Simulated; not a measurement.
SrFeO3:

```
Sr Fe O
1.0
     3.82881    0.00000    0.00000
     0.00000    3.82881    0.00000
     0.00000    0.00000    3.82881
Sr Fe O
1 1 3
Direct
  0.00000 0.00000 0.00000
  0.50000 0.50000 0.50000
  0.50000 0.50000 0.00000
  0.50000 0.00000 0.50000
  0.00000 0.50000 0.50000
```

The cell is a database's computed one.

Base run:

```yaml
Program: an electronic-structure code
Functional: r2SCAN
Potentials_or_basis: built-in PAW
Cutoff: 500 eV
Density_cutoff: 2000 eV
k_mesh: 7 × 7 × 7
Occupations: fermi-dirac, width 0.05 eV
Spin: collinear spin, ferromagnetic start
Starting_moments: "[0.0, 3.0, 0.0, 0.0, 0.0] μB"
```

Its results: band gap on the k mesh none (metal or under the smearing width); pressure -0.2 GPa; net moment 3.90 μB per cell; site moments Sr +0.00; Fe +3.18; O +0.14 μB.

**Question.** After a change of settings the same cell gave: band gap on the k mesh none (metal or under the smearing width); pressure -6.2 GPa; net moment 3.33 μB per cell; site moments Sr +0.01; Fe +2.56; O +0.15 μB. Which change was it?
A. functional from r2SCAN to BLYP; cutoff from 500 eV to 420 eV; density cutoff from 2000 eV to 1680 eV
B. functional from r2SCAN to PBEsol; cutoff from 500 eV to 420 eV; density cutoff from 2000 eV to 1680 eV
C. functional from r2SCAN to LDA; cutoff from 500 eV to 420 eV; density cutoff from 2000 eV to 1680 eV

**Answer.** B.

Caveats: a cell with one magnetic atom can't hold antiferromagnetic order, which such compounds often take; semilocal functionals often make such compounds metallic where correlation or magnetic order opens a gap, which also shifts bond lengths; the PAW data sets come from PBE, with cores solved anew for the run's functional, which leaves a small shift of forces and pressure; the magnetic or orbital state may not be the lowest (some runs).

Not every run made on this cell is shown here.

Wall times with 5 atoms in the input: LDA band structure, 15 s; PBEsol band structure, 15 s; BLYP band structure, 16 s; r2SCAN band structure, 28 s. They ran on one thread of Intel Xeon at 2.3 GHz. Launch command: `dft run input.yaml --threads 1 --pin off --max-ram 3584MiB --backend cpu --events-out ev --progress --plain --runs-dir out`. The times give a sense of scale, and aren't a controlled comparison. The hosts were shared, and the program was a development build.
